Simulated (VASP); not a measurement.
AlRh under changes of volume

One of the cells (13.460 Å³/atom); the others are scaled copies at fixed shape and fractional positions:

```
Rh Al
1.0
     2.99704    0.00000    0.00000
     0.00000    2.99704    0.00000
     0.00000    0.00000    2.99704
Rh Al
1 1
Direct
  0.50000 0.50000 0.50000
  0.00000 0.00000 0.00000
```

The cell comes from a database or a generator and needn't be the stable form of this composition.

```yaml
Program: VASP 6.6.1
Functional: PBE
Potentials_or_basis: VASP PAW PBE potentials, release 64 (Rh_pv, Al)
Cutoff: 520 eV
k_mesh: 9 × 9 × 9
Occupations: fermi-dirac, width 0.05 eV
Spin: no spin polarisation
```

| volume (Å³/atom) | energy over the lowest point (meV/atom) | pressure (GPa) |
| --- | --- | --- |
| 12.404 | 65.10 | 20.3 |
| 12.668 | 36.31 | 14.6 |
| 12.932 | 16.46 | 9.5 |
| 13.460 | 0.00 | 0.8 |
| 13.724 | 1.82 | -2.9 |
| 13.988 | ? | ? |

Task: What does the run at 13.988 Å³/atom give?

Result: Energy over the lowest point 9.42 meV/atom; pressure -6.3 GPa.

Worked out: A Birch-Murnaghan fit of order 3 (a polynomial in V^(-2/3)) to the other rows has its minimum at 13.51 Å³/atom with B0 = V·E''(V) = 196 GPa and B' = 4.5. It gives 9.44 meV/atom at 13.988 Å³/atom, against the run's 9.42, and -dE/dV = -6.3 GPa, against -6.3.

Energies are extrapolated to zero smearing.

Timing: 6 timed runs behind this (PBE equation of state; inputs of 2 atoms) took 7.6 to 12 s of wall time each (median 9 s), on one MPI rank of Intel Xeon Platinum 8488C (Sapphire Rapids). Launch command: `mpirun -np 1 vasp_std > vasp.out`. The hosts were shared with other jobs.
